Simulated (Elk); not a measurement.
**Compton profiles of KF (Fm-3m)**

```xyz
2
Lattice="0.0000 2.6719 2.6719 2.6719 0.0000 2.6719 2.6719 2.6719 0.0000" Properties=species:S:1:pos:R:3 pbc="T T T"
K     0.0000    0.0000    0.0000
F     2.6719    2.6719    2.6719
```

Level of theory, where no other is named: LDA, all-electron APW+lo in Elk 11.2.3 with local patches, scalar-relativistic. k mesh 10×10×10, Fermi-Dirac smearing of 0.027 eV, RKmax 7.5. Cell and positions are as listed in the database, not relaxed. This phase needn't be the one found at ambient conditions.

The momentum density of the 16 electrons in bands (cores left out) is summed up to 8 bohr⁻¹ and integrated over planes: J(p) = ∬ ρ(p) d²p⊥, in electrons a cell per bohr⁻¹, impulse approximation, no correlation correction.

(1) What are the directional profiles (Cartesian directions)?

(2) How many electrons have |p| along the first direction under 4 bohr⁻¹, and how large is the anisotropy?

## Answers

(1) 

| p (bohr⁻¹) | J[100] | J[110] | J[111] |
| --- | --- | --- | --- |
| 0.00 | 6.449 | 6.473 | 6.470 |
| 0.25 | 6.328 | 6.319 | 6.325 |
| 0.50 | 5.685 | 5.720 | 5.741 |
| 0.75 | 4.606 | 4.690 | 4.675 |
| 1.00 | 3.559 | 3.450 | 3.424 |
| 1.25 | 2.472 | 2.346 | 2.361 |
| 1.50 | 1.516 | 1.576 | 1.585 |
| 1.75 | 0.989 | 1.066 | 1.056 |
| 2.00 | 0.693 | 0.716 | 0.719 |
| 2.25 | 0.521 | 0.496 | 0.500 |
| 2.50 | 0.389 | 0.362 | 0.358 |
| 2.75 | 0.269 | 0.270 | 0.268 |
| 3.00 | 0.204 | 0.204 | 0.207 |
| 3.25 | 0.161 | 0.163 | 0.164 |
| 3.50 | 0.130 | 0.135 | 0.134 |
| 3.75 | 0.110 | 0.111 | 0.111 |
| 4.00 | 0.093 | 0.092 | 0.093 |

(2) Twice the area under J[100] is 15.45 (the cutoff trims the planes, and the coarse grid in p adds an error of a per cent or so) of 16; the rest lies at higher momentum, in the tails that orthogonality to the cores and any tightly bound shells give, or beyond the cutoff. Against J[100], the largest difference is J[111] − J[100] near p = 1.00, -0.135, or -2.1 % of J(0).

Caveats: this read-out of Elk was held against a second program or published values on a few crystals only.

Time and hardware: the Elk run behind this (2 atoms in its input, one SCF iteration) took 63 s on one thread of Intel Xeon 6975P-C (Granite Rapids). Launch command: `OMP_NUM_THREADS=1 elk`. The host was shared, so the time is rough.
